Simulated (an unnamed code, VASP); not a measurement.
# Two plane-wave programs on YAs

```
Y As
1.0
     0.00000    2.89300    2.89300
     2.89300    0.00000    2.89300
     2.89300    2.89300    0.00000
Y As
1 1
Direct
  0.00000 0.00000 0.00000
  0.50000 0.50000 0.50000
```

Alike in both runs: task single point; functional PBE; k mesh 6 × 6 × 6; occupations gaussian, width 0.1 eV; no spin polarisation.

|  | VASP | unnamed code |
| --- | --- | --- |
| version | VASP 6.6.1 | unnamed code |
| potentials or method | VASP PAW PBE potentials, release 64 (Y_sv, As) | scalar-relativistic, plane waves, PAW |
| plane-wave cutoff (eV) | 520 | 420 |
| valence electrons in the cell | 16 | 26 |

```tsv
	VASP	unnamed code	unnamed code less VASP
gap on the k mesh at the Fermi level (eV)	none	none	-
pressure (GPa)	1.8	1.7	-0.05
```

A gap of «none» marks a metal or a gap that the smearing closes. The two sets of potentials don't hold the same shells in valence.

Cost of the runs:

|  | VASP | unnamed code |
| --- | --- | --- |
| wall time | not given | 1.9 s |
| run on | 1 core | 1 thread |
| processor | Intel Xeon Platinum 8488C (Sapphire Rapids) | Arm Neoverse N1 |
| launch command | `mpirun -np 1 vasp_std > vasp.out` | `dft run input.yaml --threads 1 --pin off --max-ram 1228MiB --backend cpu --events-out ev --progress --plain --runs-dir out` |

Each run was timed once on a host shared with other jobs, which can slow it. A time includes anything else that the run computed. The unnamed code was a development build.
